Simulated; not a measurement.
# Defects and dopants in HfSiO4

Calculated with a plane-wave PAW code (scalar-relativistic, PAW set soft_2), not measured. The host crystal, relaxed (Kohn–Sham gap 5.37 eV):

```yaml
crystal:
  lattice:
    - [-3.29101, 3.29101, 2.98307]
    - [3.29101, -3.29101, 2.98307]
    - [3.29101, 3.29101, -2.98307]
  atoms:
    - { symbol: Hf, position: [0.00000, 0.00000, 0.00000] }
    - { symbol: Hf, position: [0.75000, 0.25000, 0.50000] }
    - { symbol: Si, position: [0.25000, 0.75000, 0.50000] }
    - { symbol: Si, position: [0.50000, 0.50000, 0.00000] }
    - { symbol: O, position: [0.13333, 0.31813, 0.81521] }
    - { symbol: O, position: [0.06813, 0.75292, 0.68479] }
    - { symbol: O, position: [0.06813, 0.38333, 0.31521] }
    - { symbol: O, position: [0.50292, 0.31813, 0.18479] }
    - { symbol: O, position: [0.68187, 0.49708, 0.81521] }
    - { symbol: O, position: [0.61667, 0.93187, 0.68479] }
    - { symbol: O, position: [0.24708, 0.93187, 0.31521] }
    - { symbol: O, position: [0.68187, 0.86667, 0.18479] }
```

Atoms are relaxed in small periodic supercells at the host's cell. Formation energies are those of the neutral defect, with atoms from and to the elements' standard states and no corrections; they are left out where an element with a U changes, an open 4f shell is known to end too high at times, atoms moved far or the cell holds a carrier in a band. Levels (charge-transition levels between lowest states, in eV over the host's valence band top) are given only between neighbouring charges that were both run, relaxed alike and hold no carrier in the host's bands; gaps are mostly too small at this level of theory, and levels shift with them. Distances are those to the atoms of the nearest element, out to 1.25 times the shortest (mean and range); atoms of other elements can lie among them. They are left out where the atom moved off its site or the cell is too small to hold the shell. Moments under 0.05 μB aren't shown.

```
         defect  method  host atoms  formation energy (eV)  moment on the added atom (μB)              nearest element, host → defect (Å)  levels (eV)  notes
As on a Hf site  PBEsol          36                      ?                              ?                                               ?            –      c
Se on an O site  PBEsol          36                   7.77                              –                               1 Si: 1.63 → 2.07            –      –
Zr on a Hf site  PBEsol          36                   0.14                              –  8 O: 2.18 (2.11 to 2.25) → 2.19 (2.12 to 2.26)            –      –
Nb on a Hf site  PBEsol          36                   3.95                           0.52  8 O: 2.18 (2.11 to 2.25) → 2.17 (2.12 to 2.21)  (+1/0) 2.96      –
Sn on a Hf site  PBEsol          36                   6.49                              –  8 O: 2.18 (2.11 to 2.25) → 2.19 (2.12 to 2.27)            –      –
Sb on a Hf site  PBEsol          36                   8.04                           0.10  8 O: 2.18 (2.11 to 2.25) → 2.23 (2.14 to 2.32)  (+1/0) 1.48      c
Te on an O site  PBEsol          36                      –                              –                                               –            –      a
La on a Hf site  PBEsol          36                      –                           0.08  8 O: 2.18 (2.11 to 2.25) → 2.32 (2.21 to 2.44)            –    b d
Lu on a Hf site  PBEsol          36                      –                              –  8 O: 2.18 (2.11 to 2.25) → 2.24 (2.14 to 2.34)            –    b d
```

Notes: a, atoms moved by 0.8 Å or more, so the name tells the start and not the end, and no energy is given; b, state may not be the lowest; c, the neutral cell has a partly filled level in the gap; d, the neutral cell holds a carrier in a band of the host.

Task: Fill in the withheld row.

Result: formation energy (eV): 9.91; moment on the added atom (μB): 0.09; nearest element, host → defect (Å): 8 O: 2.18 (2.11 to 2.25) → 2.19 (2.12 to 2.26).

Among the PBEsol rows the formation energy rises in the order Zr on a Hf site (0.14), Nb on a Hf site (3.95), Sn on a Hf site (6.49), Se on an O site (7.77), Sb on a Hf site (8.04), As on a Hf site (9.91).

Caveats: atoms kept the symmetry of the start, so a distorted state could lie lower; small cells.

Run times: 32 of the runs behind this took 2.2 s to 1.9 min of wall time each (median 22 s), on 8 threads of various AMD EPYC and Arm Neoverse processors. Among them: PBEsol single point (5 runs, 36 atoms), 2.2 to 7.7 s each; PBEsol cell relaxation (5 runs, 12 atoms), 14 to 24 s each; PBEsol relaxation (14 runs, 36 atoms), 11 s to 1.9 min each; PBEsol phonon run (3 runs), 60 s to 1.7 min each. Launch command: `dft run input.yaml --threads 8 --pin off --max-ram 16384MiB --backend cpu --events-out ev --progress --plain --runs-dir out`. The times give a sense of scale, and aren't a controlled comparison. The machines were shared, and the program was a development build.
